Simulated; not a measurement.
# NbC (Niobocarbide) (Fm-3m): reference runs

How does NbC (Niobocarbide) come out in PBE? The cell is run as given and disturbed.

Everything below comes from runs of the program. Logs are shortened: lines on timing, memory, paths and dates and some standing lists are left out, and cuts for length are marked.

### Step 1. Starting point

It takes space group Fm-3m (No. 225, cubic). The conventional cell has a = 4.469 Å, b = 4.469 Å, c = 4.469 Å, α = 90.00°, β = 90.00°, γ = 90.00°. Nb (site symmetry m-3m) has 6 C at 2.23 Å as nearest neighbours. C (site symmetry m-3m) is surrounded by 6 Nb at 2.23 Å.

### Step 2. Single point, PBE

Input file input.yaml:

```yaml
crystal:
  lattice:
    - [0.0, 2.23455, 2.23455]
    - [2.23455, 0.0, 2.23455]
    - [2.23455, 2.23455, 0.0]
  atoms:
    - { symbol: Nb, position: [0.0, 0.0, 0.0] }
    - { symbol: C, position: [0.5, 0.5, 0.5] }
hamiltonian:
  xc: pbe
  pseudopotentials: { kind: paw }
kpoints:
  mp_grid: { grid: [10, 10, 10] }
scf:
  occupations: { method: fermi_dirac, width: 0.05 }
output:
  forces: true
  stress: true
  eigenvalues: true
```

Potentials or basis: built-in PAW.

Started as:

```
$ dft run input.yaml --threads 1 --pin off --max-ram 2560MiB --backend cpu --events-out ev --progress --plain --runs-dir out
```

The log of the run:

```text
Warning: RAYON_NUM_THREADS=1 ignored (pool sized by the plan → 1); use --threads N
Engine: dft, x86_64-unknown-linux-gnu
Pseudopotentials: kind: paw
Pseudopotential: Nb, paw, valence charge 13, recommended cutoff 420 eV (normal), Nb.paw
Pseudopotential: C, paw, valence charge 4, recommended cutoff 420 eV (normal), C.paw
Functional definition: PBE
  parameter kappa = 0.804
  parameter beta = 0.06672455060314922
  exchange = pbe_x(kappa = kappa, mu = beta*pi^2/3)
  correlation = pbe_c(beta = beta)
Crystal: 2 atoms, lattice volume = 22.315 Å³
Basis set: ecut = 420 eV, 411 PW (Γ), exchange–correlation on 48×48×48 points (8 copies of the dense FFT grid, shifted against one another)
Bands: 13, of which v1, the nominal top of the filled ones, is band 9 counted from 1 (8 counted from 0)
Symmetry: 48 space group operations
Space group: Fm-3m (ITA 225), of the structure as read, at distance tolerance 2.8e-5 Å
k-points: 47 of 1000
Non-local potential: Nb, projectors of the file, l = 0: 3, l = 1: 2, l = 2: 2, l = 3: 1
Non-local potential: C, projectors of the file, l = 0: 2, l = 1: 2, l = 2: 1
PAW form: soft (Blöchl's): semilocal exchange-correlation on the pseudo side does not see the compensation charge
PAW one-centre angular grid: Nb, 590 points (default); XC on 64 Gauss nodes
PAW one-centre angular grid: C, 110 points (default); XC on 64 Gauss nodes
Initial density: superposition of atomic densities (neutral atoms: chi_scale 0, normalization atom), corrected by the library's trained network
Initial wavefunctions: pseudopotential atomic-orbital guess
Functional: x = pbe(κ = 0.804, μ = 0.2195149727645171), c = pbe(β = 0.06672455060314922)
SCF iter   1: F=—  HF=-4804.327242 eV  |F-HF|=—  |Δ(HF+E_count)|=         —  Δρ=4.71e-3  dr2=6.25e-3  ethr=1.77e-3  ⟨swp⟩=5.2  Hψ=3189  notcnv=0
preconditioner: auto → none  [insulator: Δε(μ)=0.313 eV  Ē_g=9.395 eV  σ=0.050 eV  W_gap=0.90  n_scr=8 (ndim 8)  ℏωp=23.6 eV  f_vac=0.000  D(μ)=0.26/eV (n_scr^D=0)  ε∞_Penn≈7.3]
SCF iter   2: F=—  HF=-4804.326051 eV  |F-HF|=—  |Δ(HF+E_count)|=   1.19e-3  Δρ=2.05e-3  dr2=1.13e-3  ethr=3.68e-5  ⟨swp⟩=1.5  Hψ=1042  notcnv=0
SCF iter   3: F=—  HF=-4804.325855 eV  |F-HF|=—  |Δ(HF+E_count)|=   1.97e-4  Δρ=1.62e-4  dr2=3.46e-6  ethr=6.67e-6  ⟨swp⟩=2.1  Hψ=720  notcnv=0
SCF iter   4: F=—  HF=-4804.325854 eV  |F-HF|=—  |Δ(HF+E_count)|=   6.50e-7  Δρ=4.05e-5  dr2=2.67e-7  ethr=2.04e-8  ⟨swp⟩=2.6  Hψ=982  notcnv=0
iter 5 did not close the SCF: its close was put off for the readings that it lacked (scf_convergence_deferred on its scf_iter line)
SCF iter   5: F=-4804.325854 eV  HF=-4804.325854 eV  |F-HF|=2.22e-9  |Δ(HF+E_count)|=   7.03e-8  Δρ=1.06e-5  dr2=1.26e-8  ethr=1.57e-9  ⟨swp⟩=3.0  Hψ=1015  notcnv=0
SCF iter   6: F=-4804.325854 eV  HF=-4804.325854 eV  |F-HF|=5.57e-10  |Δ(HF+E_count)|=   7.33e-9  Δρ=2.08e-6  dr2=8.12e-10  ethr=7.42e-11  ⟨swp⟩=2.5  Hψ=1982  notcnv=0
SCF 1 converged in 6 iterations: F = -4804.325854 eV  dr2 = 8.12e-10
SCF converged after 6 iterations
Free energy (F): -4804.325854 eV
Harris-Foulkes:  -4804.325854 eV  (|F-HF|=5.57e-10)
Internal energy: -4804.323019 eV  (E = F + TS)
E sigma→0 (E₀):  -4804.324436 eV
Entropy (-TS):   -0.002835 eV (-1.418 meV/atom)
Fermi energy:    18.735386 eV
--- Per-component energies (eV) ---
  E_band       = -32.834438
  E_kinetic    = 484.754047
  E_local      = -700.302059  (includes V_loc(G=0)·N_el)
  E_nonlocal   = 143.774517
  E_hartree    = 213.103317
  E_xc         = -225.269811
  E_vxc        = -274.790481  (∫ρ·V_xc dr)
  E_paw        = -3171.333385  (= ΣΔE_a)
  E_vpaw       = -112.477202  (= ΣTr[D̂ρ^β])
  E_aug_tail   = 0.000013  (compensation charges beyond the density's cutoff)
  E_ewald      = -1549.049658
  E_smearing   = -0.002835  (= −TS)
  E_closure    = 0.000000  (closes the sum)
  Σ components = -4804.325854   (vs F -4804.325854, Δ=0.00e0)
--- Forces (eV/Å), atoms counted from 1 ---
  atom   1  Nb    -0.00000000     0.00000000    -0.00000000
  atom   2  C      0.00000000    -0.00000000     0.00000000
  max |Σ_I F_I| component: 2.24e-30 eV/Å
--- Stress (GPa, compression-positive) ---
        3.178938      -0.000000       0.000000
        0.000000       3.178938       0.000000
        0.000000       0.000000       3.178938
  P = ⅓ Tr σ = 3.1789 GPa (31.789 kbar)
--- Band table (eV; the first three rows and the last of 47) ---
  k-point 0: bands = ["-36.9349", "-12.6553", "-12.6553", "-12.6553", "5.3668", "17.4902", "17.4902", "17.4902", "18.5790", "18.5790", "18.5790", "19.1546", "19.1546"]
  k-point 1: bands = ["-36.9247", "-12.7408", "-12.6633", "-12.6633", "5.6180", "16.5163", "16.8766", "16.8766", "17.9853", "17.9853", "19.0784", "20.8598", "20.8598"]
  k-point 2: bands = ["-36.8980", "-12.9593", "-12.6839", "-12.6839", "6.3147", "14.9379", "15.5415", "15.5415", "18.5803", "18.5803", "19.6427", "23.0191", "23.0191"]
  k-point 46: bands = ["-36.7916", "-13.2406", "-13.1015", "-12.9575", "7.4148", "14.3762", "14.4133", "14.5271", "19.5639", "21.0263", "22.0410", "23.5582", "24.5384"]
```

Run time: 1.2 s. Hardware: 1 thread of AMD EPYC 7R43 (Zen 3), shared host; peak memory 0.34 GiB.

What came out:

- Free energy: -4804.3259 eV
- Pressure: 3.2 GPa
- Band gap on the k mesh: none (metal or under the smearing width)

Levels at points of the mesh, in eV from the Fermi level:
| k point | band 7 | band 8 | band 9 | band 10 | band 11 | band 12 |
| --- | --- | --- | --- | --- | --- | --- |
| (0.00, 0.00, 0.00) | -1.25 | -1.25 | -0.16 | -0.16 | -0.16 | 0.42 |
| (0.00, 0.00, -0.50) | -5.06 | -5.06 | 2.20 | 2.20 | 3.63 | 5.84 |
| (0.00, -0.50, -0.50) | -3.78 | -1.24 | -1.24 | 2.05 | 3.30 | 3.30 |

### Step 3. Single point, PBE (atoms moved at random, drawn with an rms of 0.05 Å)

input.yaml: that of step 2 with these lines changed.

```diff
@@ -6,4 +6,4 @@
   atoms:
-    - { symbol: Nb, position: [0.0, 0.0, 0.0] }
-    - { symbol: C, position: [0.5, 0.5, 0.5] }
+    - { symbol: Nb, position: [-0.004261, 0.000331, 0.00776] }
+    - { symbol: C, position: [0.509175, 0.516459, 0.48787] }
 hamiltonian:
```

Potentials or basis: built-in PAW.

Started as:

```
$ dft run input.yaml --threads 1 --pin off --max-ram 2560MiB --backend cpu --events-out ev --progress --plain --runs-dir out
```

The log of the run:

```text
Warning: RAYON_NUM_THREADS=1 ignored (pool sized by the plan → 1); use --threads N
[... 9 set-up lines as earlier in the session ...]
Crystal: 2 atoms, lattice volume = 22.315 Å³
Basis set: ecut = 420 eV, 411 PW (Γ), exchange–correlation on 48×48×48 points (8 copies of the dense FFT grid, shifted against one another)
Bands: 13, of which v1, the nominal top of the filled ones, is band 9 counted from 1 (8 counted from 0)
Symmetry: 1 space group operations
Space group: P1 (ITA 1), of the structure as read, at distance tolerance 2.8e-5 Å
k-points: 504 of 1000 (time reversal used)
[... 8 set-up lines as earlier in the session ...]
SCF iter   1: F=—  HF=-4804.300916 eV  |F-HF|=—  |Δ(HF+E_count)|=         —  Δρ=4.30e-3  dr2=5.01e-3  ethr=1.77e-3  ⟨swp⟩=5.1  Hψ=34372  notcnv=0
preconditioner: auto → none  [insulator: Δε(μ)=0.176 eV  Ē_g=9.393 eV  σ=0.050 eV  W_gap=0.53  n_scr=8 (ndim 8)  ℏωp=23.6 eV  f_vac=0.000  D(μ)=0.27/eV (n_scr^D=0)  ε∞_Penn≈7.3]
SCF iter   2: F=—  HF=-4804.299885 eV  |F-HF|=—  |Δ(HF+E_count)|=   1.03e-3  Δρ=1.91e-3  dr2=9.34e-4  ethr=2.95e-5  ⟨swp⟩=1.4  Hψ=11130  notcnv=0
SCF iter   3: F=—  HF=-4804.299743 eV  |F-HF|=—  |Δ(HF+E_count)|=   1.42e-4  Δρ=1.77e-4  dr2=4.85e-6  ethr=5.49e-6  ⟨swp⟩=2.1  Hψ=7795  notcnv=0
SCF iter   4: F=—  HF=-4804.299743 eV  |F-HF|=—  |Δ(HF+E_count)|=   3.68e-7  Δρ=5.03e-5  dr2=3.82e-7  ethr=2.85e-8  ⟨swp⟩=2.1  Hψ=10005  notcnv=0
iter 5 did not close the SCF: its close was put off for the readings that it lacked (scf_convergence_deferred on its scf_iter line)
SCF iter   5: F=-4804.299743 eV  HF=-4804.299743 eV  |F-HF|=7.16e-9  |Δ(HF+E_count)|=   3.34e-9  Δρ=1.07e-5  dr2=8.95e-9  ethr=2.25e-9  ⟨swp⟩=2.6  Hψ=9859  notcnv=0
SCF iter   6: F=-4804.299743 eV  HF=-4804.299743 eV  |F-HF|=3.13e-10  |Δ(HF+E_count)|=   9.50e-9  Δρ=2.33e-6  dr2=6.41e-10  ethr=5.27e-11  ⟨swp⟩=1.8  Hψ=20766  notcnv=0
SCF 1 converged in 6 iterations: F = -4804.299743 eV  dr2 = 6.41e-10
SCF converged after 6 iterations
Free energy (F): -4804.299743 eV
Harris-Foulkes:  -4804.299743 eV  (|F-HF|=3.13e-10)
Internal energy: -4804.296850 eV  (E = F + TS)
E sigma→0 (E₀):  -4804.298296 eV
Entropy (-TS):   -0.002893 eV (-1.446 meV/atom)
Fermi energy:    18.743909 eV
--- Per-component energies (eV) ---
  E_band       = -32.814327
  E_kinetic    = 484.891032
  E_local      = -701.084256  (includes V_loc(G=0)·N_el)
  E_nonlocal   = 143.830857
  E_hartree    = 213.440313
  E_xc         = -225.297627
  E_vxc        = -274.826640  (∫ρ·V_xc dr)
  E_paw        = -3171.354503  (= ΣΔE_a)
  E_vpaw       = -112.506457  (= ΣTr[D̂ρ^β])
  E_aug_tail   = 0.000013  (compensation charges beyond the density's cutoff)
  E_ewald      = -1548.722678
  E_smearing   = -0.002893  (= −TS)
  E_closure    = 0.000000  (closes the sum)
  Σ components = -4804.299743   (vs F -4804.299743, Δ=0.00e0)
--- Forces (eV/Å), atoms counted from 1 ---
  atom   1  Nb    -0.09194202    -0.15842795     0.74842258
  atom   2  C      0.09194166     0.15842790    -0.74841959
  max |Σ_I F_I| component: 2.99e-6 eV/Å
--- Stress (GPa, compression-positive) ---
        3.195796      -0.008888       0.002932
       -0.008888       3.257673       0.003048
        0.002932       0.003048       4.968732
  P = ⅓ Tr σ = 3.8074 GPa (38.074 kbar)
--- Band table (eV; the first three rows and the last of 504) ---
  k-point 0: bands = ["-36.9282", "-12.6555", "-12.6480", "-12.6478", "5.3693", "17.3221", "17.3347", "17.4947", "18.1853", "18.7091", "18.7598", "19.2004", "19.5846"]
  k-point 1: bands = ["-36.9180", "-12.7363", "-12.6607", "-12.6559", "5.6201", "16.3824", "16.7893", "16.9123", "17.9522", "18.0514", "19.1125", "20.9010", "21.0072"]
  k-point 2: bands = ["-36.8913", "-12.9547", "-12.6816", "-12.6767", "6.3158", "14.8714", "15.5195", "15.5688", "18.5665", "18.5911", "19.6534", "23.0456", "23.1064"]
  k-point 503: bands = ["-36.8205", "-13.4953", "-12.7352", "-12.7305", "9.0168", "11.2514", "13.6830", "13.6961", "20.9259", "20.9391", "22.3646", "24.5043", "27.6263"]
```

Wall time 12 s (1 thread of AMD EPYC 7R43 (Zen 3), shared host); peak memory 0.52 GiB.

What came out:

```yaml
Free_energy: -4804.2997 eV
Pressure: 3.8 GPa
Largest_force: 0.771 eV/Å
Band_gap_on_the_k_mesh: none (metal or under the smearing width)
```

Forces on the atoms (eV/Å):
```
Nb  -0.092 -0.158  0.748
C    0.092  0.158 -0.748
```

Levels at points of the mesh, in eV from the Fermi level:
```tsv
k point	band 6	band 7	band 8	band 9	band 10	band 11
(0.00, 0.00, 0.00)	-1.42	-1.41	-1.25	-0.56	-0.03	0.02
(0.00, 0.00, -0.50)	-7.49	-5.07	-5.07	2.19	2.20	3.63
(0.00, -0.50, 0.00)	-7.49	-5.07	-5.06	2.18	2.20	3.62
(0.00, -0.50, -0.50)	-4.20	-3.79	-1.29	-1.16	2.10	3.29
(-0.50, 0.00, 0.00)	-7.49	-5.06	-5.05	2.18	2.20	3.62
(-0.50, 0.00, -0.50)	-4.19	-3.79	-1.29	-1.16	2.10	3.29
(-0.50, -0.50, 0.00)	-4.12	-3.77	-1.26	-1.25	2.06	3.29
(-0.50, -0.50, -0.50)	-7.49	-5.06	-5.05	2.18	2.20	3.62
```
